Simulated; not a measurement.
**Two inputs for NaBe2Tl3F8**

This input was run with an electronic-structure code:

```yaml
crystal:
  lattice:
    - [4.69015881, 0.0, 0.0]
    - [-2.34507941, 4.06179668, 0.0]
    - [0.0, 0.0, 6.0588648]
  atoms:
    - { symbol: Na, position: [0.0, 0.0, 0.5] }
    - { symbol: Be, position: [0.3333333333, 0.6666666667, 0.232965] }
    - { symbol: Be, position: [0.6666666667, 0.3333333333, 0.767035] }
    - { symbol: Tl, position: [0.3333333333, 0.6666666667, 0.687705] }
    - { symbol: Tl, position: [0.6666666667, 0.3333333333, 0.312295] }
    - { symbol: Tl, position: [0.0, 0.0, 0.0] }
    - { symbol: F, position: [0.3333333333, 0.6666666667, 0.02913] }
    - { symbol: F, position: [0.6666666667, 0.3333333333, 0.97087] }
    - { symbol: F, position: [0.186581, 0.813419, 0.306632] }
    - { symbol: F, position: [0.813419, 0.186581, 0.693368] }
    - { symbol: F, position: [0.186581, 0.373162, 0.306632] }
    - { symbol: F, position: [0.813419, 0.626838, 0.693368] }
    - { symbol: F, position: [0.626838, 0.813419, 0.306632] }
    - { symbol: F, position: [0.373162, 0.186581, 0.693368] }
kpoints:
  mp_grid: { grid: [5, 5, 3] }
scf:
  occupations: { method: fermi_dirac, width: 0.02 }
  max_iter: 100
hamiltonian:
  xc: pbe
  pseudopotentials: { kind: paw }
output:
  forces: true
  stress: true
  populations: true
  efg:
    quadrupole_moments_barn: { Na: 0.104, Be: 0.05288 }
    contact_densities: true
```

It converged. Of its output the block on the nuclei alone is shown, without the SCF iterations, energies, forces and stress (one atom of each set):

```
--- PAW observables at the nuclei: V_zz in 10²¹ V/m², potentials from the cell's mean, atoms counted from 1 ---
  atom   1  Na V_zz =    -0.481038   η = 0.0000   by run symmetry: allowed   C_q = -1.2097 MHz
            electrostatic potential = -991.607792 V   contact ρ = 5905.813346 e/Å³
  atom   2  Be V_zz =    -0.104385   η = 0.0000   by run symmetry: allowed   C_q = -0.1335 MHz
            electrostatic potential = -256.664047 V   contact ρ = 241.333567 e/Å³
  atom   4  Tl V_zz =    -8.226897   η = 0.0000   by run symmetry: allowed
            electrostatic potential = -17141.141778 V   contact ρ = 15284358.004433 e/Å³
  atom   6  Tl V_zz =   -16.862159   η = 0.0000   by run symmetry: allowed
            electrostatic potential = -17140.420443 V   contact ρ = 15284341.945198 e/Å³
  atom   7  F  V_zz =    +1.580593   η = 0.0000   by run symmetry: allowed
            electrostatic potential = -748.483030 V   contact ρ = 3126.882946 e/Å³
  atom   9  F  V_zz =    +1.084965   η = 0.3833   by run symmetry: allowed
            electrostatic potential = -748.531175 V   contact ρ = 3126.909155 e/Å³
```

Q: Can these gradients be trusted, and how do they compare with a run on standard settings?

A: No. Against the standard input the change is `crystal.lattice`: [[5.8626985173, 0.0, 0.0], [-2.9313492586, 5.0772458507, 0.0], [0.0, 0.0, 7.573581]] → [[4.69015881, 0.0, 0.0], [-2.34507941, 4.06179668, 0.0], [0.0, 0.0, 6.0588648]]; `scf.max_iter`: not typed → 100. A site carries the number of its first atom; V_zz in 10²¹ V/m².

```
site  V_zz standard  η standard  V_zz here  η here
  Na          -0.19        0.00      -0.48    0.00
  Be          -0.14        0.00      -0.10    0.00
 Tl4          -2.16        0.00      -8.23    0.00
 Tl6          -4.71        0.00     -16.86    0.00
  F7           6.89        0.00       1.58    0.00
  F9           5.25        0.14       1.08    0.38
```

The largest change of V_zz is on Tl6, from -4.71 to -16.86. Where |V_zz| stays above 0.1, η moves most on F9, from 0.14 to 0.38. At these positions the changed run has forces up to 9.8 eV/Å, so its atoms aren't at their own equilibrium. Its pressure is 152 GPa, against 0 GPa in the reference run. SCF iterations: 6 and 8. The changed input holds a lattice far too small, so its numbers aren't properties of the crystal.

On the reference run: Spin–orbit coupling is left out, which by the program's warning shifts gradients at and beside heavy atoms such as Tl by some per cent, and by up to a factor of two.

Run times: of two timed runs behind this (inputs of 14 atoms), the shorter took 12 s of wall time and the longer 15 s, on one thread of Arm Neoverse V2. Launch command: `dft run input.yaml --threads 1 --pin off --max-ram 2560MiB --backend cpu --events-out ev --progress --plain --runs-dir out`. The hosts were shared with other jobs. The program was a development build.
